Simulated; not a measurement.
## CuPt: the effect of functional

Crystal: CuPt.

```
Pt Cu
1.0
     1.36230    0.78652    4.24445
    -1.36230    0.78652    4.24445
     0.00000   -1.57305    4.24445
Pt Cu
1 1
Direct
  0.50000 0.50000 0.50000
  0.00000 0.00000 0.00000
```

The cell comes from a database or a generator and needn't be the stable form of this composition.

Alike in all runs:

```yaml
Program: an electronic-structure code
Task: band structure
Potentials_or_basis: built-in PAW
k_mesh: 7 × 7 × 7
Occupations: fermi-dirac, width 0.05 eV
Spin: no spin polarisation
```

```tsv
functional	cutoff	pressure (GPa)
LDA	420 eV (not typed: the program's choice for these potentials)	?
PBEsol	420 eV (not typed: the program's choice for these potentials)	-3.8
r2SCAN	500 eV (not typed: the program's choice for these potentials)	-0.2
```

Task: What does the run with functional LDA give?

Result: Pressure -9.5 GPa.

Caveats: all runs use coarse meshes; the PAW data sets come from PBE, with cores solved anew for the run's functional, which leaves a small shift of forces and pressure.

Wall times with 2 atoms in the input: PBEsol band structure, 2.7 s; LDA band structure, 3 s; r2SCAN band structure, 5 s. They ran on 2 threads of Intel Xeon Platinum 8259CL (Skylake/Cascade Lake). This isn't a like-for-like benchmark. The hosts were shared, so the times are rough. The program was a development build.
